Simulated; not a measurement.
FeI2:

```
CELL_PARAMETERS angstrom
4.04000 0.00000 0.00000
-2.02000 3.49874 0.00000
0.00000 0.00000 6.75000
ATOMIC_POSITIONS crystal
I 0.66667 0.33333 0.75000
I 0.33333 0.66667 0.25000
Fe 0.00000 0.00000 0.00000
```

| Property | Result |
| --- | --- |
| Program | unnamed code |
| Task | relaxation of cell and atoms |
| Functional | rPW86-PBE |
| Potentials or basis | built-in PAW |
| Cutoff | 420 eV (not typed: the program's choice for these potentials) |
| k mesh | 8 × 8 × 4 |
| Occupations | fermi-dirac, width 0.05 eV |
| Spin | collinear spin, ferromagnetic start |
| Starting moments | [0.0, 0.0, 3.0] μB |

At the start: volume 31.80 Å³/atom.

Where does the relaxation end?

It ends after 11 steps and the volume is 36.52 Å³/atom (+14.8 %); space group P-3m1 (No. 164, to 0.05 Å); moment 4.00 μB per cell.

Step by step:
```
step  energy change (eV)  largest force (eV/Å)  volume (Å³)
   1              0.0000                0.3248        95.41
   2             -0.0298                0.4189       104.53
   3             -0.0633                0.0644       103.64
   4             -0.0674                0.0035       107.55
   5             -0.0681                0.0133       107.32
   6             -0.0682                0.0035       107.62
   7             -0.0722                0.0030       107.62
   8             -0.0724                0.0008       108.33
   9             -0.0724                0.0000       109.30
  10             -0.0723                0.0001       109.55
  11             -0.0727                0.0001       109.55
```

Final structure:
```
I Fe
1.0
     4.12655    0.00000    0.00000
    -2.06327    3.57369    0.00000
     0.00000    0.00000    7.42863
I Fe
2 1
Direct
  0.66667 0.33333 0.78074
  0.33333 0.66667 0.21926
  0.00000 0.00000 0.00000
```

Caveat: the plane-wave basis is chosen anew once the cell has moved, so the energies of steps on either side of that aren't comparable; the volume moved by +15 % from the deposited cell, more than functionals usually miss; the PAW data sets come from PBE, with cores solved anew for the run's functional, which leaves a small shift of forces and pressure.

Run time: the rPW86-PBE cell relaxation behind this (3 atoms in its input) took 76 s (wall time) on 2 threads of Arm Neoverse V2, with a peak memory of 0.51 GiB. The command was `dft run input.yaml --threads 2 --pin off --max-ram 5120MiB --backend cpu --events-out ev --progress --plain --runs-dir out`. The host was shared with other jobs. The program was a development build.
